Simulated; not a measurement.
# LiTaO3: the effect of strain

LiTaO3:

```
Ta O Li
1.0
     2.57700    1.48783    4.64028
    -2.57700    1.48783    4.64028
     0.00000   -2.97566    4.64028
Ta O Li
2 6 2
Direct
  0.49910 0.49910 0.49910
  0.99910 0.99910 0.99910
  0.13630 0.77357 0.38073
  0.77357 0.38073 0.13630
  0.38073 0.13630 0.77357
  0.88073 0.27357 0.63630
  0.63630 0.88073 0.27357
  0.27357 0.63630 0.88073
  0.21920 0.21920 0.21920
  0.71920 0.71920 0.71920
```

The cell isn't the ideal one: strained by +1 %.

Alike in all runs:

| Quantity | Value |
| --- | --- |
| Program | unnamed code |
| Task | relaxation of the atoms |
| Functional | PBE |
| Potentials or basis | built-in PAW |
| Cutoff | 420 eV (not typed: the program's choice for these potentials) |
| k mesh | 5 × 5 × 5 |
| Occupations | fermi-dirac, width 0.05 eV |
| Spin | no spin polarisation |

Each run relaxes the cell or the atoms first.

```tsv
strain	gap on the mesh (eV)	pressure (GPa)
0.01	?	?
-0.04	4.04	9.8
-0.02	3.96	6.4
```

Problem. What does the run with strain 0.01 give?

Solution. gap on the mesh 3.83 eV; pressure 1.7 GPa.

Caveats: odd divisions of the mesh miss points on the zone boundary, where band edges often lie, so the gap on the mesh can be too wide; spin-orbit coupling is left out, which moves the levels of the heavy elements; the thresholds are loose for stress.

A k mesh can miss the band edges.

Time and hardware: 3 timed runs behind this (PBE relaxation; inputs of 10 atoms) took 10 to 18 s of wall time each, on 4 threads of Arm Neoverse V1. Launch command: `dft run input.yaml --threads 4 --pin off --max-ram 11264MiB --backend cpu --events-out ev --progress --plain --runs-dir out`. The hosts were shared, so the times are rough. The program was a development build.
